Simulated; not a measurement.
## Random displacements in BAs

Theory: DFT PBE, scalar-relativistic, plane waves, PAW. Settings: plane waves to 420 eV, k-mesh 8×8×8 (Γ-centred), Gaussian smearing 0.05 eV. No spin polarisation. Energies are free energies at this smearing, counted from the undisturbed cell; pressure is positive in compression.

Reference structure (as given, not relaxed at this level):

```
CELL_PARAMETERS angstrom
4.77700 0.00000 0.00000
0.00000 -4.77700 0.00000
0.00000 0.00000 -4.77700
ATOMIC_POSITIONS crystal
B 0.00000 0.50000 0.50000
B 0.50000 0.00000 0.50000
B 0.50000 0.50000 0.00000
B 0.00000 0.00000 0.00000
As 0.75000 0.75000 0.75000
As 0.25000 0.25000 0.75000
As 0.25000 0.75000 0.25000
As 0.75000 0.25000 0.25000
```

The atoms are displaced (Å, in the unstrained cell):

| atom | ux | uy | uz |
| --- | --- | --- | --- |
| B1 | 0.073 | -0.128 | 0.082 |
| B2 | 0.284 | -0.045 | -0.092 |
| B3 | -0.232 | 0.325 | 0.143 |
| B4 | -0.035 | 0.117 | -0.177 |
| As5 | 0.145 | -0.075 | -0.043 |
| As6 | -0.164 | -0.157 | 0.157 |
| As7 | -0.006 | -0.077 | -0.088 |
| As8 | -0.065 | 0.041 | 0.019 |

The cell is not strained.

**Question.** What are the energy change, the stress and the forces?

**Answer.** ΔE = 436.8 meV/atom; stress (xx, yy, zz, yz, xz, xy; compression positive) (10.20, 9.58, 14.07, -4.99, -3.86, -0.75) GPa; gap on the mesh 0.07 eV.
| atom | Fx (eV/Å) | Fy | Fz |
| --- | --- | --- | --- |
| B1 | -3.12 | 0.02 | 0.21 |
| B2 | -3.87 | 0.07 | 0.03 |
| B3 | 3.72 | -4.58 | -3.71 |
| B4 | 0.14 | -2.42 | 1.48 |
| As5 | -1.86 | 2.72 | -0.44 |
| As6 | 0.49 | 5.33 | -0.15 |
| As7 | 3.65 | 0.69 | 1.40 |
| As8 | 0.86 | -1.82 | 1.18 |

Cost: 1 run of about 3.7 core-minutes, on AMD EPYC (Zen 3) (shared hosts).